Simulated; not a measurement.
Geometry optimisation: input, command and trajectory.

```yaml
crystal:
  lattice:
    - [5.2535, -1.80944, 0.0]
    - [5.2535, 1.80944, 0.0]
    - [-1.85403, 0.0, 5.87701]
  atoms:
    - { symbol: Ni, position: [0.0, 0.0, 0.0], spin: 1.45 }
    - { symbol: C, position: [0.7633, 0.7633, 0.2086] }
    - { symbol: C, position: [0.2367, 0.2367, 0.7914] }
    - { symbol: S, position: [0.6222, 0.6222, 0.2543] }
    - { symbol: S, position: [0.3778, 0.3778, 0.7457] }
    - { symbol: "N", position: [0.8675, 0.8675, 0.1699] }
    - { symbol: "N", position: [0.1325, 0.1325, 0.8301] }
basis:
  ecutwfc: 420
kpoints:
  mp_grid: { grid: [6, 6, 4] }
hamiltonian:
  xc: pbe
scf:
  occupations: { method: gaussian, width: 0.1 }
  lower_state_search: "off"
output:
  forces: true
  stress: true
  eigenvalues: true
  populations: true
magnetization:
  spin_polarized: true
relax:
  adjacent_minimum: "off"
  f_tol: 0.04
  max_steps: 70
  cell: { stress_tol: 0.4 }
```

```bash
dft run input.yaml --threads 1 --pin off --max-ram 2560MiB --backend cpu --events-out ev --progress --plain --runs-dir out
```

Theory: DFT PBE, scalar-relativistic, plane waves, PAW.

Of 11 frames 10 are shown, positions in Å and forces in eV/Å; the SCF threshold varies from step to step. Steps run on the plane waves of an earlier cell, with a Pulay correction in the pressure. The basis is chosen afresh for the last frame, the zero of the energies, and at times for earlier ones too; energy and pressure can step there, also at an unchanged geometry. Here that happened at step 8 (-4 meV/atom, 0.3 GPa); frames between the last choice of the basis and such a step carry an error that grows, as the cell changes, to that size.

```xyz
7
Lattice="5.2535 -1.8094 0.0000 5.2535 1.8094 0.0000 -1.8540 0.0000 5.8770" Properties=species:S:1:pos:R:3:forces:R:3 pbc="T T T" step=1 free_energy_over_end_meV_per_atom=30.85 pressure_GPa=2.57
Ni    0.0000    0.0000    0.0000    0.0000    0.0000    0.0000
C     7.6332    0.0000    1.2259    3.2479    0.0000   -0.5976
C     1.0197    0.0000    4.6511   -3.2479    0.0000    0.5976
S     6.0660    0.0000    1.4945   -2.0953    0.0000    0.4212
S     2.5870    0.0000    4.3825    2.0953    0.0000   -0.4212
N     8.7998    0.0000    0.9985   -0.8554    0.0000    0.1671
N    -0.1469    0.0000    4.8785    0.8554    0.0000   -0.1671
7
Lattice="5.2275 -1.8535 0.0001 5.2275 1.8535 0.0001 -1.8447 0.0000 6.1217" Properties=species:S:1:pos:R:3:forces:R:3 pbc="T T T" step=2 free_energy_over_end_meV_per_atom=12.90 pressure_GPa=1.73
Ni    0.0000    0.0000    0.0000    0.0000    0.0000    0.0000
C     7.6085    0.0000    1.2199    1.3881    0.0000   -0.1974
C     1.0018    0.0000    4.9020   -1.3881    0.0000    0.1974
S     6.0152    0.0000    1.4771   -1.1750    0.0000    0.3303
S     2.5951    0.0000    4.6449    1.1750    0.0000   -0.3303
N     8.7661    0.0000    1.0042   -0.0060    0.0000   -0.0565
N    -0.1559    0.0000    5.1178    0.0060    0.0000    0.0565
7
Lattice="5.2319 -1.8450 -0.0006 5.2319 1.8450 -0.0006 -1.8471 0.0000 6.1988" Properties=species:S:1:pos:R:3:forces:R:3 pbc="T T T" step=3 free_energy_over_end_meV_per_atom=5.44 pressure_GPa=0.04
Ni    0.0000    0.0000    0.0000    0.0000    0.0000    0.0000
C     7.6481    0.0000    1.2449    0.1127    0.0000    0.0165
C     0.9686    0.0000    4.9528   -0.1127    0.0000   -0.0165
S     6.0249    0.0000    1.5248   -0.1004    0.0000   -0.0157
S     2.5919    0.0000    4.6728    0.1004    0.0000    0.0157
N     8.8002    0.0000    1.0158    0.0326    0.0000   -0.1227
N    -0.1835    0.0000    5.1818   -0.0326    0.0000    0.1227
7
Lattice="5.2434 -1.8493 -0.0037 5.2434 1.8493 -0.0037 -1.8546 0.0000 6.2181" Properties=species:S:1:pos:R:3:forces:R:3 pbc="T T T" step=4 free_energy_over_end_meV_per_atom=5.32 pressure_GPa=-0.08
Ni    0.0000    0.0000    0.0000    0.0000    0.0000    0.0000
C     7.6701    0.0000    1.2251   -0.0081    0.0000    0.0606
C     0.9622    0.0000    4.9856    0.0081    0.0000   -0.0606
S     6.0432    0.0000    1.5099    0.0199    0.0000    0.0040
S     2.5890    0.0000    4.7008   -0.0199    0.0000   -0.0040
N     8.8215    0.0000    0.9935   -0.0096    0.0000   -0.0574
N    -0.1893    0.0000    5.2172    0.0096    0.0000    0.0574
7
Lattice="5.2348 -1.8499 -0.0087 5.2348 1.8499 -0.0087 -1.8572 0.0000 6.2162" Properties=species:S:1:pos:R:3:forces:R:3 pbc="T T T" step=5 free_energy_over_end_meV_per_atom=5.17 pressure_GPa=-0.02
Ni    0.0000    0.0000    0.0000    0.0000    0.0000    0.0000
C     7.6562    0.0000    1.2190   -0.0164    0.0000    0.0639
C     0.9563    0.0000    4.9797    0.0164    0.0000   -0.0639
S     6.0304    0.0000    1.5094    0.0294    0.0000   -0.0104
S     2.5821    0.0000    4.6893   -0.0294    0.0000    0.0104
N     8.8064    0.0000    0.9818   -0.0113    0.0000   -0.0522
N    -0.1939    0.0000    5.2169    0.0113    0.0000    0.0522
7
Lattice="5.2287 -1.8526 -0.0002 5.2287 1.8526 -0.0002 -1.8455 0.0000 6.2098" Properties=species:S:1:pos:R:3:forces:R:3 pbc="T T T" step=7 free_energy_over_end_meV_per_atom=5.01 pressure_GPa=0.03
Ni    0.0000    0.0000    0.0000    0.0000    0.0000    0.0000
C     7.6440    0.0000    1.2382   -0.0235    0.0000    0.0039
C     0.9678    0.0000    4.9711    0.0235    0.0000   -0.0039
S     6.0188    0.0000    1.5263   -0.0033    0.0000    0.0004
S     2.5930    0.0000    4.6830    0.0033    0.0000   -0.0004
N     8.7902    0.0000    0.9840    0.0249    0.0000   -0.0047
N    -0.1784    0.0000    5.2253   -0.0249    0.0000    0.0047
7
Lattice="5.2287 -1.8526 -0.0002 5.2287 1.8526 -0.0002 -1.8455 0.0000 6.2098" Properties=species:S:1:pos:R:3:forces:R:3 pbc="T T T" step=8 free_energy_over_end_meV_per_atom=1.34 pressure_GPa=0.30
Ni    0.0000    0.0000    0.0000    0.0000    0.0000    0.0000
C     7.6440    0.0000    1.2382   -0.0205    0.0000    0.0031
C     0.9678    0.0000    4.9711    0.0205    0.0000   -0.0031
S     6.0188    0.0000    1.5263   -0.0027    0.0000    0.0003
S     2.5930    0.0000    4.6830    0.0027    0.0000   -0.0003
N     8.7902    0.0000    0.9840    0.0218    0.0000   -0.0030
N    -0.1784    0.0000    5.2253   -0.0218    0.0000    0.0030
7
Lattice="5.2223 -1.8554 0.0213 5.2223 1.8554 0.0213 -1.8192 0.0000 6.3691" Properties=species:S:1:pos:R:3:forces:R:3 pbc="T T T" step=9 free_energy_over_end_meV_per_atom=1.30 pressure_GPa=0.15
Ni    0.0000    0.0000    0.0000    0.0000    0.0000    0.0000
C     7.6278    0.0000    1.2730    0.0164    0.0000    0.0050
C     0.9977    0.0000    5.1388   -0.0164    0.0000   -0.0050
S     6.0038    0.0000    1.5611   -0.0330    0.0000   -0.0132
S     2.6217    0.0000    4.8507    0.0330    0.0000    0.0132
N     8.7743    0.0000    1.0195    0.0241    0.0000   -0.0111
N    -0.1488    0.0000    5.3923   -0.0241    0.0000    0.0111
7
Lattice="5.2241 -1.8599 0.0250 5.2241 1.8599 0.0250 -1.8157 0.0000 6.4318" Properties=species:S:1:pos:R:3:forces:R:3 pbc="T T T" step=10 free_energy_over_end_meV_per_atom=1.64 pressure_GPa=0.01
Ni    0.0000    0.0000    0.0000    0.0000    0.0000    0.0000
C     7.6308    0.0000    1.2769   -0.0094    0.0000    0.0063
C     1.0016    0.0000    5.2048    0.0094    0.0000   -0.0063
S     6.0047    0.0000    1.5616    0.0114    0.0000   -0.0070
S     2.6278    0.0000    4.9201   -0.0114    0.0000    0.0070
N     8.7779    0.0000    1.0250   -0.0029    0.0000   -0.0016
N    -0.1454    0.0000    5.4567    0.0029    0.0000    0.0016
7
Lattice="5.2241 -1.8599 0.0250 5.2241 1.8599 0.0250 -1.8157 0.0000 6.4318" Properties=species:S:1:pos:R:3:forces:R:3 pbc="T T T" step=11 free_energy_over_end_meV_per_atom=0.00 pressure_GPa=0.05
Ni    0.0000    0.0000    0.0000    0.0000    0.0000    0.0000
C     7.6308    0.0000    1.2769   -0.0079    0.0000    0.0061
C     1.0016    0.0000    5.2048    0.0079    0.0000   -0.0061
S     6.0047    0.0000    1.5616    0.0118    0.0000   -0.0072
S     2.6278    0.0000    4.9201   -0.0118    0.0000    0.0072
N     8.7779    0.0000    1.0250   -0.0047    0.0000   -0.0011
N    -0.1454    0.0000    5.4567    0.0047    0.0000    0.0011
```

Time: 4.5 min on 1 thread of Arm Neoverse V1, with other jobs on the host, peak memory 0.62 GiB.

The k mesh is coarse. The cell holds one magnetic atom, so it can only be ferromagnetic; an antiferromagnetic order may lie lower. The cell holds layers, and where no dispersion correction was added their binding is poorly described.